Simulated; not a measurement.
A first try at a test of the smearing width of YTe, space group P-6m2, using the program's Python interface.

`run_smear.py`:
```python
import dft
from tabulate import tabulate

FUNCTIONAL = "r2scan"
KMESH = (8, 8, 7)

xtal = (
    dft.Lattice.of((4.109094, 0.0, 0.0), (-2.054547, 3.55858, 0.0), (0.0, 0.0, 4.061666))
    .atom("Y", (1 / 3, 2 / 3, 0.0))
    .atom("Te", (2 / 3, 1 / 3, 0.5))
)

calculation = xtal.calculation().functional(FUNCTIONAL).pseudopotentials("paw").basis(19 * dft.Ha).kpoints(*KMESH)

rows = []
for value in [0.5, 0.3, 0.2, 0.1]:
    rep = calculation.occupations("methfessel_paxton", width=value).run(threads=1).report
    rows.append((value, rep["energy"] / len(rep["lattice"]["sites"]), rep["n_iterations"], rep["n_kpoints"]))

print(tabulate(rows, headers=["width (eV)", "F/atom (eV)", "iterations", "k-points"], floatfmt=".4f", tablefmt="plain"))

for row in rows[:-1]:
    shift = 1000 * (row[1] - rows[-1][1])
    print(f"{row[0]}: {shift:+.2f} meV/atom" + ("  (within 2 meV)" if abs(shift) < 2 else ""))
```

```console
$ python run_smear.py
Traceback (most recent call last):
  File "run_smear.py", line 18, in <module>
    rows.append((value, rep["energy"] / len(rep["lattice"]["sites"]), rep["n_iterations"], rep["n_kpoints"]))
                        ~~~^^^^^^^^^^
KeyError: 'energy'
```

What is wrong, and how is it mended?

The fault: the report has no such key (the free energy stands under free_energy_ev). The change:

```diff
--- before
+++ after
@@ -17,3 +17,3 @@
     rep = calculation.occupations("methfessel_paxton", width=value).run(threads=1).report
-    rows.append((value, rep["energy"] / len(rep["lattice"]["sites"]), rep["n_iterations"], rep["n_kpoints"]))
+    rows.append((value, rep["free_energy_ev"] / len(rep["lattice"]["sites"]), rep["n_iterations"], rep["n_kpoints"]))
```

The mended script runs so:

`python run_smear.py` gives:
```text
  width (eV)    F/atom (eV)    iterations    k-points
      0.5000     -5428.7803             8          40
      0.3000     -5428.7674             8          40
      0.2000     -5428.7627             8          40
      0.1000     -5428.7602             8          40
0.5: -20.07 meV/atom
0.3: -7.16 meV/atom
0.2: -2.50 meV/atom
```

Notes:
- For a metal this k-point mesh is coarse: on a finer one energies can move by several to tens of meV an atom and pressures by half a GPa or more, differences at one mesh by less.
- The free energy holds a sizeable smearing term, which stands for no physical temperature.
- The narrowest width needs the finest mesh, so the last row is no converged reference.
- This cell is a computed structure, which may not be the phase found in nature.
- Timing: 41 s on 1 thread of Arm Neoverse V1, on a shared host, peak memory 0.53 GiB.
